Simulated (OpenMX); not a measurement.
A run of OpenMX 3.8.5 is set up as follows.

Contents of ScAs.dat:

```
System.CurrrentDirectory             ./
System.Name                          ScAs
DATA.PATH                            ./DFT_DATA13
level.of.stdout                      1
level.of.fileout                     0
Species.Number                       2
<Definition.of.Atomic.Species
  As  As7.0-s3p2d2           As_PBE13
  Sc  Sc7.0-s3p2d2           Sc_PBE13
Definition.of.Atomic.Species>

Atoms.Number                         2
Atoms.SpeciesAndCoordinates.Unit     FRAC
<Atoms.SpeciesAndCoordinates
    1  As    0.5000000000    0.5000000000    0.5000000000   7.500  7.500
    2  Sc    0.0000000000    0.0000000000    0.0000000000   5.500  5.500
Atoms.SpeciesAndCoordinates>

Atoms.UnitVectors.Unit               Ang
<Atoms.UnitVectors
     0.0000000000    2.7320000000    2.7320000000
     2.7320000000    0.0000000000    2.7320000000
     2.7320000000    2.7320000000    0.0000000000
Atoms.UnitVectors>

scf.XcType                           GGA-PBE
scf.SpinPolarization                 off
scf.ElectronicTemperature            580.226
scf.energycutoff                     700.0
scf.maxIter                          100
scf.EigenvalueSolver                 band
scf.Kgrid                            7 7 7
scf.Mixing.Type                      rmm-diisk
scf.Init.Mixing.Weight               0.05
scf.Min.Mixing.Weight                0.001
scf.Max.Mixing.Weight                0.3
scf.Mixing.History                   25
scf.Mixing.StartPulay                8
scf.criterion                        1.0e-8
scf.stress.tensor                    on
MD.Type                              nomd
```

Potentials or basis: OpenMX 2013 PBE set, As7.0-s3p2d2, Sc7.0-s3p2d2, grid cutoff 700 Ry.

Run with:

```console
$ openmx ScAs.dat -nt 1 > ScAs.std
```

(1) Predict the band gap on the k mesh.

(2) Estimate the Mulliken charges.

Results:

(1) none (metal or under the smearing width).

(2) As -0.59; Sc +0.59 e.

Caveat: the basis of atomic orbitals isn't converged, which shifts pressures, moduli and gaps.

Time and hardware: the PBE single point behind this (2 atoms in its input) took 3 min on one thread of Arm Neoverse N1. The host was shared with other jobs.
